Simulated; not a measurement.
Runs of the program on CrSe2. Symmetry: P-3m1, No. 164, trigonal system. Conventional cell: a = 3.528 Å, b = 3.528 Å, c = 5.773 Å, α = 90.00°, β = 90.00°, γ = 120.00°. Se (site symmetry 3m) is surrounded by 3 Cr at 2.49 Å. Cr (site symmetry -3m) has 6 Se at 2.49 Å as nearest neighbours. The cell comes from a database or a generator and needn't be the stable form of this composition.

```tsv
task	level	spin	cell	k mesh	points for each segment of the path	gap on the mesh (eV)	pressure (GPa)	moment (μB)	relaxed volume (Å³/atom)	largest force (eV/Å)
relaxation of cell and atoms	RPBE+D4	collinear, ferromagnetic start	relaxed	9 × 9 × 5	-	-	0.0	2.18	18.51	-
relaxation of cell and atoms	LDA	collinear, ferromagnetic start	relaxed	9 × 9 × 5	-	-	0.0	2.10	(c)	-
relaxation of cell and atoms	revPBE+D3(BJ)	collinear, ferromagnetic start	relaxed	9 × 9 × 5	-	-	0.0	2.24	19.16	-
band structure	LDA	collinear, ferromagnetic start	as given	9 × 9 × 5	14	none	-6.8	2.15	-	0.35
band structure	LDA	non-collinear, ferromagnetic start, SOC	as given	7 × 7 × 4	14	none	-6.7	(a)	-	(b)
relaxation of cell and atoms	RPBE+D3(BJ)	collinear, ferromagnetic start	relaxed	9 × 9 × 5	-	-	0.0	2.25	18.17	-
```

Alike in all rows: potentials or basis built-in PAW; cutoff (eV) 420; smearing fermi-dirac 0.05 eV.

Task: Fill in the values left out.

Result: (a) 2.17; (b) 0.36; (c) 18.31.

Caveats: a cell with one magnetic atom can't hold antiferromagnetic order, which such compounds often take; the PAW data sets come from PBE, with cores solved anew for the run's functional, which leaves a small shift of forces and pressure; the plane-wave basis is chosen anew once the cell has moved, so the energies of steps on either side of that aren't comparable (some runs); the thresholds are loose for stress (some runs).

A k mesh can miss the band edges, and rows without SOC leave out spin-orbit coupling on Se.

A gap of «none» marks a metal or a gap under the smearing width.

Runs at the PBE level aren't shown here.

Wall times with 3 atoms in the input: LDA band structure, 11 s; RPBE+D4 cell relaxation, 18 s; LDA cell relaxation, 35 s; revPBE+D3(BJ) cell relaxation, 43 s; RPBE+D3(BJ) cell relaxation, 57 s; LDA band structure with spin-orbit coupling, 1.7 min. They ran on 2 threads of Intel Xeon 6975P-C (Granite Rapids) or Intel Xeon Platinum 8488C (Sapphire Rapids). Launch command: `dft run input.yaml --threads 2 --pin off --max-ram 5632MiB --backend cpu --events-out ev --progress --plain --runs-dir out`. This isn't a like-for-like benchmark. The hosts were shared, so the times are rough. The program was a development build.
